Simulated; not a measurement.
# TaTi: the cost of one run

Method: DFT PBE, scalar-relativistic, plane waves, PAW.

## 1. The starting structure

It takes space group Cmmm (No. 65, orthorhombic). Conventional cell: a = 3.266 Å, b = 4.595 Å, c = 4.684 Å, α = 90.00°, β = 90.00°, γ = 90.00°. Ti (site symmetry mmm) is surrounded by 4 Ti at 2.82 Å and 4 Ta at 2.86 Å. Ta (site symmetry mmm) has 4 Ta at 2.82 Å and 4 Ti at 2.86 Å as nearest neighbours.

As a file:

```xyz
2
Lattice="1.6329 -2.2975 0.0000 1.6329 2.2975 0.0000 0.0000 0.0000 4.6841" Properties=species:S:1:pos:R:3 pbc="T T T"
Ti    1.6329    0.0000    2.3421
Ta    0.0000    0.0000    0.0000
```

The structure comes from the Materials Project (structure only).

## 2. Ground state at the listed geometry

input.yaml

```yaml
crystal:
  lattice:
    - [1.632875675, -2.29749265, 0.0]
    - [1.632875675, 2.29749265, 0.0]
    - [0.0, 0.0, 4.68412869]
  atoms:
    - { symbol: Ti, position: [0.5, 0.5, 0.5] }
    - { symbol: Ta, position: [0.0, 0.0, 0.0] }
basis:
  ecutwfc: 500
  fft_grid_basis: typed
kpoints:
  mp_grid: { grid: [12, 12, 8] }
hamiltonian:
  xc: pbe
  pseudopotentials: { kind: paw }
scf:
  occupations: { method: gaussian, width: 0.05 }
output:
  forces: true
  stress: true
  eigenvalues: true
  bader: true
  write_density: true
  volumetric_format: npy
  elf: true
```

On the command line:

```sh
$ dft run input.yaml --threads 1 --pin off --max-ram 2560MiB --backend cpu --events-out ev --progress --plain --runs-dir out
```

What time and memory should one allow on 1 thread of Arm Neoverse N1, shared host?

About 45 s, with a peak of 0.43 GiB.
